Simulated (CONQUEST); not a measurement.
HgS:

```
CELL_PARAMETERS angstrom
4.13778 0.00000 0.00000
0.00000 4.13778 0.00000
0.00000 0.00000 5.85170
ATOMIC_POSITIONS crystal
Hg 0.00000 0.00000 0.00000
Hg 0.50000 0.50000 0.50000
S 0.00000 0.50000 0.25000
S 0.50000 0.00000 0.75000
```

Measurements of this composition are mostly on another form, of space group No. 152.

Base run:

| Quantity | Value |
| --- | --- |
| Program | CONQUEST 1.3 |
| Functional | PBE |
| Potentials or basis | PseudoDojo NC PBE, SZP, grid cutoff 120 Ha |
| k mesh | 7 × 7 × 5 |
| Occupations | fermi-dirac, width 0.05 eV |
| Spin | no spin polarisation |

Its results: band gap on the k mesh none (metal or under the smearing width); pressure 6.4 GPa.

The run is repeated on the same cell with these changes: potentials or basis from PseudoDojo NC PBE, SZP, grid cutoff 120 Ha to PseudoDojo NC PBE, DZ, grid cutoff 120 Ha. What comes out?

Band gap on the k mesh none (metal or under the smearing width); pressure 7.8 GPa.

Caveats: the atomic basis is small; the basis of atomic orbitals isn't converged, which shifts pressures, moduli and gaps; the box holds several primitive cells, so bands are folded and the points are those of the box's own zone (some runs).

Run times: of two timed runs behind this (PBE single point), the shorter took 13 s of wall time and the longer 15 s, on one thread of Intel Xeon 6975P-C (Granite Rapids). Launch command: `Conquest`. The hosts were shared, so the times are rough.
